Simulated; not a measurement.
**CuF2: two electronic states of one cell**

An SCF can end in more than one state. Here CuF2, a database structure at a slightly changed volume, is run from each state found earlier: which lies lowest, and what else changes?

Method: DFT, PBEsol, with U_eff = 6.03 eV on Cu d, plane waves, PAW.

## (1) The system as given

Symmetry: P2_1/c, No. 14, monoclinic system. Conventional cell: a = 3.307 Å, b = 4.522 Å, c = 5.322 Å, α = 90.00°, β = 121.44°, γ = 90.00°. Cu (site symmetry -1) is surrounded by 4 F at 1.90 to 1.92 Å. F (site symmetry 1) has 2 Cu at 1.90 to 1.92 Å as nearest neighbours.

As a file:

```
CELL_PARAMETERS angstrom
4.57154 0.00000 0.00000
0.00000 4.52174 0.00000
-0.38407 0.00000 3.28427
ATOMIC_POSITIONS crystal
Cu 0.00000 0.00000 0.00000
Cu 0.50000 0.50000 0.50000
F 0.30000 0.30000 0.04400
F 0.20000 0.80000 0.45600
F 0.70000 0.70000 0.95600
F 0.80000 0.20000 0.54400
```

The states: A, Cu1 up, Cu2 up (collinear spin); B, Cu1 up, Cu2 down (collinear spin). Each run reads its own saved solution as saved_state.

## (2) State A: the run

input.yaml reads:

```yaml
crystal:
  lattice:
    - [4.57153982, 0.0, 0.0]
    - [0.0, 4.52174091, 0.0]
    - [-0.3840691, 0.0, 3.28426791]
  atoms:
    - { symbol: Cu, position: [0.0, 0.0, 0.0], spin: 1.0 }
    - { symbol: Cu, position: [0.5, 0.5, 0.5], spin: 1.0 }
    - { symbol: F, position: [0.3, 0.3, 0.044], spin: 0.0 }
    - { symbol: F, position: [0.2, 0.8, 0.456], spin: 0.0 }
    - { symbol: F, position: [0.7, 0.7, 0.956], spin: 0.0 }
    - { symbol: F, position: [0.8, 0.2, 0.544], spin: 0.0 }
kpoints:
  mp_grid: { grid: [4, 4, 6], shift: [0, 0, 0] }
magnetization:
  spin_polarized: true
scf:
  occupations: { method: methfessel_paxton, width: 0.0458 }
  lower_state_search: "off"
  max_iter: 200
hamiltonian:
  pseudopotentials: { kind: paw }
  xc: pbesol
  hubbard:
    projectors: all-electron-ortho-atomic
    sites: [{ species: Cu, l: d, u_eff: 6.03 }]
basis:
  ecutwfc: 420
  fft_grid_basis: typed
output:
  forces: true
  stress: true
  eigenvalues: true
  bader: true
  populations: true
  elf: true
  write_potential: true
  volumetric_format: npy
  dos:
    e_range: [-12, 8]
    de: 0.05
    projected: { site_lists: { Cu: [Cu], F: [F] } }
checkpoint:
  read: saved_state
```

Standard output:

```text
Warning: checkpoint.read: basis.xc_grid differs: saved 1, current 2 (points along each axis for each point of the dense box; where the key is left out runs that use forces, runs that use the stress, dielectric runs by a finite field, finite-displacement phonons, runs of phonons.displacement_patterns under a GGA or a meta-GGA, phonons by method: dfpt, dielectric runs by the response, runs on support functions, runs on PAW files under a meta-GGA or a hybrid on one, runs at kind: all_electron or under a hybrid on a GGA, runs under a text's formulas of a gradient, and runs on PAW files that evaluate rPW86 or Becke's exchange or LYP's correlation can take a finer level, which can go by the root key accuracy; a number is taken as typed: the saved number, typed, holds this deck to the state's level, where the deck is accepted there); the SCF iterates at this deck's level from the saved density; a trajectory continued from that state goes on on another energy surface; basis.xc_grid: 1, typed and accepted, keeps it on the saved one
Warning: RAYON_NUM_THREADS=1 ignored (pool sized by the plan → 1); use --threads N
Cu: projections on atomic orbitals take those of the free atom [Ne] 3s2 3p6 3d10 4s1, of charge +0.00 (hamiltonian.pseudopotentials.projection_atoms); the dataset's partial waves leave at most 2.0e-6 of an orbital's norm unspanned inside its sphere
F: projections on atomic orbitals take those of the free atom [He] 2s2 2p5, of charge +0.00 (hamiltonian.pseudopotentials.projection_atoms); the dataset's partial waves leave at most 1.6e-8 of an orbital's norm unspanned inside its sphere
Engine: dft, x86_64-unknown-linux-gnu
Pseudopotentials: kind: paw
Pseudopotential: Cu, paw, valence charge 19, recommended cutoff 420 eV (normal), Cu.paw
Pseudopotential: F, paw, valence charge 7, recommended cutoff 420 eV (normal), F.paw
Functional definition: PBEsol
  exchange = pbesol_x
  correlation = pbesol_c
Crystal: 6 atoms, lattice volume = 67.890 Å³
Basis set: ecut = 420 eV, 1341 PW (Γ), exchange–correlation on 64×64×48 points (8 copies of the dense FFT grid, shifted against one another)
Bands: 41, of which v1, the nominal top of the filled ones, is band 33 counted from 1 (32 counted from 0)
Symmetry: 4 space group operations
Space group: P21/c (ITA 14), of the structure as read, at distance tolerance 4.1e-5 Å
Magnetic group: BNS 14.75 (UNI 82), of the structure as read, at distance tolerance 4.1e-5 Å
k-points: 42 of 96
Non-local potential: Cu, projectors of the file, l = 0: 3, l = 1: 2, l = 2: 3, l = 3: 1
Non-local potential: F, projectors of the file, l = 0: 2, l = 1: 2, l = 2: 1
PAW form: soft (Blöchl's): semilocal exchange-correlation on the pseudo side does not see the compensation charge
PAW frozen core: Cu, regenerated for the run's functional, and the local potential with it (the file was generated under x = pbe(κ = 0.804, μ = 0.2195149727645171), c = pbe(β = 0.06672455060314922))
PAW frozen core: F, regenerated for the run's functional, and the local potential with it (the file was generated under x = pbe(κ = 0.804, μ = 0.2195149727645171), c = pbe(β = 0.06672455060314922))
PAW one-centre angular grid: Cu, 590 points (default); XC on 64 Gauss nodes
PAW one-centre angular grid: F, 110 points (default); XC on 64 Gauss nodes
Initial density: read from a saved state, or passed on in memory by an earlier SCF of this step, an earlier step, the calling program or the single point that the run made first
Starting moments: Σ|m| = 2 μB on 2 of 6 sites; this step starts from the density that it was given
Initial wavefunctions: pseudopotential atomic-orbital guess
Functional: x = pbesol(κ = 0.804, μ = 0.12345679012345678), c = pbesol(β = 0.046)
iter 1 solved again at ethr=3.27e-5 eV; its pass at ethr=3.10e-3 eV (dr2=2.16e-2 eV) is discarded
SCF iter   1: F=—  HF=-16374.861224 eV  |F-HF|=—  |Δ(HF+E_count)|=         —  Δρ=1.66e-2 (↑8.69e-3 ↓1.66e-2)  dr2=2.12e-2  dr2_m=2.81e-2  M=2.000 μB ∫|m|=2.100 μB  β_m=0.30  ethr=3.27e-5  ⟨swp⟩=2.0  Hψ=18204  notcnv=0
preconditioner: auto → Resta (q_TF=auto, 2.715 Å⁻¹)  ε∞=4.6  [insulator: Δε(μ)=2.110 eV  Ē_g=16.804 eV  σ=0.046 eV  W_gap=1.00  n_scr=22 (ndim 8)  ℏωp=31.9 eV  f_vac=0.160  D(μ)=-0.00/eV (n_scr^D=0)  ε∞_Penn≈4.6]
spin=Collinear: Resta preconditioning applied to the charge; magnetization (m = ρ↑ − ρ↓) channel mixes plain (no charge-response kernel on spin).
SCF iter   2: F=—  HF=-16375.030149 eV  |F-HF|=—  |Δ(HF+E_count)|=   1.69e-1  S|Δr|=    0.00e0  Δρ=1.18e-2 (↑6.16e-3 ↓1.18e-2)  dr2=1.04e-2  dr2_m=1.38e-2  M=2.000 μB ∫|m|=2.097 μB  β_m=0.30  ethr=3.21e-5  ⟨swp⟩=2.3  Hψ=4921  notcnv=0
SCF iter   3: F=—  HF=-16375.192340 eV  |F-HF|=—  |Δ(HF+E_count)|=   1.62e-1  S|Δr|=    0.00e0  Δρ=3.90e-3 (↑2.89e-3 ↓3.90e-3)  dr2=2.84e-4  dr2_m=6.90e-3  M=2.000 μB ∫|m|=2.087 μB  β_m=1.00  ethr=1.58e-5  ⟨swp⟩=2.3  Hψ=6253  notcnv=0
SCF iter   4: F=—  HF=-16375.261581 eV  |F-HF|=—  |Δ(HF+E_count)|=   6.92e-2  S|Δr|=    0.00e0  Δρ=2.45e-4 (↑1.70e-4 ↓2.45e-4)  dr2=6.17e-5  dr2_m=3.48e-6  M=2.000 μB ∫|m|=2.088 μB  β_m=1.00  ethr=4.31e-7  ⟨swp⟩=2.0  Hψ=6888  notcnv=0
SCF iter   5: F=—  HF=-16375.261627 eV  |F-HF|=—  |Δ(HF+E_count)|=   4.60e-5  S|Δr|=    0.00e0  Δρ=1.04e-4 (↑1.04e-4 ↓1.01e-4)  dr2=1.16e-5  dr2_m=1.34e-7  M=2.000 μB ∫|m|=2.088 μB  β_m=0.30  ethr=9.35e-8  ⟨swp⟩=2.0  Hψ=5425  notcnv=0
Mixer restart at iter 5: flushing history
spin-set hold released at iteration 5 (site moments contracting): the magnetisation degrees of freedom join the quasi-Newton model from the next iteration; the mixer history was flushed
SCF iter   6: F=—  HF=-16375.261631 eV  |F-HF|=—  |Δ(HF+E_count)|=   3.46e-6  S|Δr|=    0.00e0  Δρ=6.71e-5 (↑6.71e-5 ↓6.44e-5)  dr2=6.07e-6  dr2_m=5.52e-8  M=2.000 μB ∫|m|=2.088 μB  β_m=0.57  ethr=1.76e-8  ⟨swp⟩=1.0  Hψ=3444  notcnv=0
SCF iter   7: F=—  HF=-16375.261635 eV  |F-HF|=—  |Δ(HF+E_count)|=   4.48e-6  S|Δr|=    0.00e0  Δρ=2.01e-5 (↑2.01e-5 ↓1.94e-5)  dr2=9.98e-7  dr2_m=9.67e-9  M=2.000 μB ∫|m|=2.088 μB  β_m=0.71  ethr=9.19e-9  ⟨swp⟩=1.5  Hψ=4271  notcnv=0
SCF iter   8: F=—  HF=-16375.261636 eV  |F-HF|=—  |Δ(HF+E_count)|=   5.37e-7  S|Δr|=    0.00e0  Δρ=1.55e-5 (↑8.08e-6 ↓1.55e-5)  dr2=1.83e-7  dr2_m=1.30e-8  M=2.000 μB ∫|m|=2.088 μB  β_m=0.84  ethr=1.51e-9  ⟨swp⟩=2.0  Hψ=4974  notcnv=0
SCF iter   9: F=—  HF=-16375.261636 eV  |F-HF|=—  |Δ(HF+E_count)|=   1.34e-7  S|Δr|=    0.00e0  Δρ=7.99e-6 (↑6.09e-6 ↓7.99e-6)  dr2=6.54e-8  dr2_m=2.68e-9  M=2.000 μB ∫|m|=2.088 μB  β_m=0.75  ethr=1.52e-10  ⟨swp⟩=8.3  Hψ=21963  notcnv=0
SCF iter  10: F=-16375.261636 eV  HF=-16375.261636 eV  |F-HF|=9.36e-9  |Δ(HF+E_count)|=   1.02e-9  S|Δr|=    0.00e0  Δρ=3.06e-6 (↑1.04e-6 ↓3.06e-6)  dr2=2.49e-9  dr2_m=1.16e-9  M=2.000 μB ∫|m|=2.088 μB  ethr=9.92e-11  ⟨swp⟩=8.0  Hψ=21007  notcnv=0
SCF 1 converged in 10 iterations: F = -16375.261636 eV  dr2 = 2.49e-9
this state was not tested for a lower state beside it, because cold or Methfessel-Paxton smearing, or corrected tetrahedra, fill the levels in a way that the test cannot read (fill_not_monotonic; see scf.lower_state_search)
SCF converged after 10 iterations
Magnetization: 2.0000 μB (34.0000 up, 32.0000 down)
Absolute magnetization: 2.0533 μB (∫|ρ↑−ρ↓|, with the PAW one-centre terms)
Spin contamination: 0.0010 ħ² per cell (⟨S²⟩ above its minimum at these occupations)
Per-site moments (μB) at R_I (Å): [(0.7878465061358215, 0.7834357517720391), (0.7878465061358207, 0.7834357517720391), (0.09269725549229063, 0.7834357517720392), (0.09269725549229064, 0.7834357517720391), (0.09269725549229066, 0.7834357517720391), (0.0926972554922907, 0.7834357517720392)]
Free energy (F): -16375.261636 eV
Harris-Foulkes:  -16375.261636 eV  (|F-HF|=9.36e-9)
Internal energy: -16375.261636 eV  (E = F + TS)
E sigma→0 (E₀):  -16375.261636 eV
Fermi energy:    6.023768 eV
Step filling:    the computed levels leave a gap of 2.1053 eV = 46.0 smearing widths at the electron count; against every level under it full and every level over it empty, smearing changes F+E_penalty+E_count by +7.23e-231 meV and its σ→0 estimate by -1.90e-228 meV
--- Per-component energies (eV) ---
  E_band       = -1246.736477
  E_kinetic    = 1411.367121
  E_local      = -12559.877199  (includes V_loc(G=0)·N_el)
  E_nonlocal   = 1077.454995
  E_hartree    = 5326.072135
  E_xc         = -486.524602
  E_vxc        = -628.475841  (∫ρ·V_xc dr)
  E_hubbard    = 1.322512  (on-site DFT+U / exact-exchange correction)
  E_vhub       = -52.728917  (the Hubbard potential's part of the band-sum identity)
  E_paw        = -4020.166971  (= ΣΔE_a)
  E_vpaw       = -1146.628375  (= ΣTr[D̂ρ^β])
  E_aug_tail   = 0.008681  (compensation charges beyond the density's cutoff)
  E_ewald      = -7125.500482
  E_core_change = 0.582175  (= ΣΔE_core)
  E_smearing   = 0.000000  (= −TS)
  E_closure    = 0.000000  (closes the sum)
  Σ components = -16375.261636   (vs F -16375.261636, Δ=0.00e0)
--- Forces (eV/Å), atoms counted from 1 ---
  atom   1  Cu    -0.00000000     0.00000000     0.00000000
  atom   2  Cu     0.00000000     0.00000000     0.00000000
  atom   3  F     -0.07437427    -0.09713731    -0.21303658
  atom   4  F      0.07437427    -0.09713731     0.21303658
  atom   5  F      0.07437427     0.09713731     0.21303658
  atom   6  F     -0.07437427     0.09713731    -0.21303658
  max |Σ_I F_I| component: 0.00e0 eV/Å
--- Stress (GPa, compression-positive) ---
        1.725814      -0.000000       0.513223
       -0.000000       2.099084      -0.000000
        0.513251      -0.000000       2.692790
  P = ⅓ Tr σ = 2.1726 GPa (21.726 kbar)
--- Band table (eV; the first three rows and the last of 84) ---
  k-point 0 ↑: bands = ["-106.4941", "-106.4940", "-64.5921", "-64.5917", "-64.4828", "-64.4827", "-62.8795", "-62.8795", "-16.9580", "-16.2168", "-16.0914", "-16.0826", "-2.5337", "-1.7360", "-1.0816", "-0.8124", "-0.5031", "0.3425", "0.4890", "0.8173", "0.8513", "0.9865", "1.0543", "1.4570", "1.9193", "2.0703", "2.9914", "3.2858", "3.4197", "3.4322", "3.8811", "4.2495", "4.3291", "4.8415", "9.4341", "14.8615", "14.9907", "15.8092", "19.0078", "19.7666", "20.0450"]
  k-point 1 ↑: bands = ["-106.4941", "-106.4939", "-64.5923", "-64.5920", "-64.4828", "-64.4827", "-62.8798", "-62.8798", "-16.8761", "-16.2242", "-16.1171", "-16.1011", "-2.4420", "-1.5647", "-1.1261", "-0.7570", "-0.4527", "0.2953", "0.3606", "0.7780", "0.7861", "0.8586", "1.1341", "1.5777", "1.6677", "2.5599", "2.6803", "3.2671", "3.4350", "3.4648", "3.7842", "3.9187", "3.9900", "4.6144", "10.1955", "15.4706", "15.5572", "15.8441", "19.0892", "19.3044", "19.3292"]
  k-point 2 ↑: bands = ["-106.4942", "-106.4940", "-64.5927", "-64.5925", "-64.4827", "-64.4827", "-62.8803", "-62.8802", "-16.6704", "-16.2742", "-16.1681", "-16.1401", "-2.1941", "-1.5339", "-0.9121", "-0.5454", "-0.4037", "0.1966", "0.2164", "0.5792", "0.5898", "0.6745", "1.1075", "1.5286", "2.1130", "2.4828", "2.9007", "3.1823", "3.2012", "3.3505", "3.4994", "3.5896", "3.6056", "3.9932", "11.9347", "15.3848", "16.6535", "16.6908", "18.5847", "18.7171", "19.4429"]
  k-point 41 ↓: bands = ["-105.4378", "-105.4378", "-63.2314", "-63.2314", "-63.1844", "-63.1844", "-62.4762", "-62.4762", "-16.2133", "-16.2133", "-15.9163", "-15.9163", "-0.5052", "-0.5052", "-0.4842", "-0.4842", "0.9560", "0.9560", "0.9828", "0.9828", "1.4443", "1.4443", "1.8887", "1.8887", "2.5344", "2.5344", "3.5426", "3.5426", "3.6455", "3.6455", "3.9120", "3.9120", "7.7121", "7.7121", "14.5908", "14.5908", "16.7975", "16.7975", "17.0942", "17.0942", "18.5718"]
Occupation matrices written to <dir>
--- Löwdin populations: 6 sites ---
  site symbol       q [e]    m [muB]
     0     Cu     17.6281     0.7605
     1     Cu     17.6281     0.7605
     2      F      7.6162     0.1150
     3      F      7.6162     0.1150
     4      F      7.6162     0.1150
     5      F      7.6162     0.1150
  spilling = 0.004229 (of n_electrons = 66.000000)
--- Bader charges: 6 sites ---
  site symbol  charge [e]  shift [e]    m [muB]
     0     Cu      1.3898     0.0056     0.8053
     1     Cu      1.3898     0.0056     0.8053
     2      F     -0.6949     0.0028     0.0974
     3      F     -0.6949     0.0028     0.0974
     4      F     -0.6949     0.0028     0.0974
     5      F     -0.6949     0.0028     0.0974
  estimated error of the sums over rays = 2.2e-4 e
```

Wall time 83 s (1 thread of an x86-64 CPU, shared host); peak memory 0.55 GiB.

## (3) State A: levels and charges

Counts of states in windows (eV from the Fermi level; tetrahedra), total and projected:

| from | to | total | up | down | Cu d | F p |
| --- | --- | --- | --- | --- | --- | --- |
| -9.0 | -8.0 | 0.82 | 0.82 | 0.00 | 0.56 | 0.24 |
| -8.0 | -7.0 | 1.45 | 1.37 | 0.08 | 0.85 | 0.52 |
| -7.0 | -6.0 | 6.36 | 3.35 | 3.02 | 3.53 | 2.63 |
| -6.0 | -5.0 | 8.10 | 4.47 | 3.63 | 5.56 | 2.41 |
| -5.0 | -4.0 | 7.23 | 2.64 | 4.58 | 3.57 | 3.41 |
| -4.0 | -3.0 | 5.83 | 3.11 | 2.73 | 1.77 | 3.87 |
| -3.0 | -2.0 | 9.17 | 4.46 | 4.72 | 1.52 | 7.54 |
| -2.0 | -1.0 | 3.03 | 1.80 | 1.23 | 0.84 | 2.14 |
| -1.0 | 0.0 | 0.00 | 0.00 | 0.00 | 0.00 | 0.00 |
| 0.0 | 1.0 | 0.00 | 0.00 | 0.00 | 0.00 | 0.00 |
| 1.0 | 2.0 | 1.57 | 0.00 | 1.57 | 1.22 | 0.29 |
| 2.0 | 3.0 | 0.43 | 0.00 | 0.43 | 0.31 | 0.12 |
| 3.0 | 4.0 | 0.01 | 0.01 | 0.00 | 0.00 | 0.00 |
| 4.0 | 5.0 | 0.17 | 0.10 | 0.08 | 0.00 | 0.01 |

On the mesh the valence top lies at -1.05 eV and the conduction bottom at 1.05 eV on this scale.

Gathered by element (positive charge: electrons given up): Löwdin charges also hold the electrons that the projection spills.

| element | atoms | Bader charge (e) | Bader volume (Å³) | Löwdin charge (e) | Bader moment, size (μB) |
| --- | --- | --- | --- | --- | --- |
| Cu | 2 | +1.39 | 9.3 | +1.38 | 0.81 |
| F | 4 | -0.69 | 12.3 | -0.62 | 0.10 |

Löwdin charges rest on a small set of atomic orbitals that misses 0.4 % of the electrons, so they need not add up to the cell's charge and can differ from Bader's even in sign.

Occupation eigenvalues of the Hubbard shells:

| atom | shell | spin | eigenvalues |
| --- | --- | --- | --- |
| Cu1 | d | up | 0.99 0.99 1.00 1.00 1.00 |
| Cu1 | d | down | 0.23 0.99 1.00 1.00 1.00 |
| Cu2 | d | up | 0.99 0.99 1.00 1.00 1.00 |
| Cu2 | d | down | 0.23 0.99 1.00 1.00 1.00 |

The main site moments: Cu1 up, Cu2 up.

(Part 1 of 2 ends here.)
